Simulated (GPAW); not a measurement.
TiSi:

```
Ti Si
1.0
     3.79895    0.00000    0.00000
     0.00000    1.80670    2.13948
     0.00000   -1.80670    2.13948
Ti Si
1 1
Cartesian
  0.0000 0.0000 0.1919
  1.8995 0.0000 2.3819
```

The cell comes from a database or a generator and needn't be the stable form of this composition.

Program: GPAW 26.7.0. Alike in all runs: no spin polarisation; cell as given; k mesh 7 × 10 × 10; cutoff (eV) 600; smearing fermi-dirac 0.05 eV.

**Question.** Order these runs on this cell by their pressure, lowest first.
A. level PBEsol+U; potentials or basis PAW data sets generated in the run's folder for this functional, pw; U Ti d U = 5 eV
B. level PBEsol+U; potentials or basis PAW data sets generated in the run's folder for this functional, pw; U Ti d U = 8 eV
C. level PBEsol+U; potentials or basis PAW data sets generated in the run's folder for this functional, pw; U Ti d U = 2 eV
D. level PBEsol+U; potentials or basis PAW data sets generated in the run's folder for this functional, pw; U Ti d U = 6 eV
E. level PBE; potentials or basis GPAW PAW data sets (gpaw-data 1.2.1), pw; band path GXSRAZGYX1A1TY,ZT; band points 80

**Answer.** C (-1.9 GPa), E (-0.1 GPa), A (3.0 GPa), D (5.4 GPa), B (12.2 GPa).

Caveats: U without spin polarisation on a metal has little footing (some runs); the U is typed as a test and isn't derived for this compound (some runs).

Wall time of the runs with 2 atoms in the input: PBEsol+U single point (4 runs), 39 to 58 s each; PBE band structure, 52 s. They ran on one thread of Arm Neoverse V1. This isn't a like-for-like benchmark. The hosts were shared with other jobs.
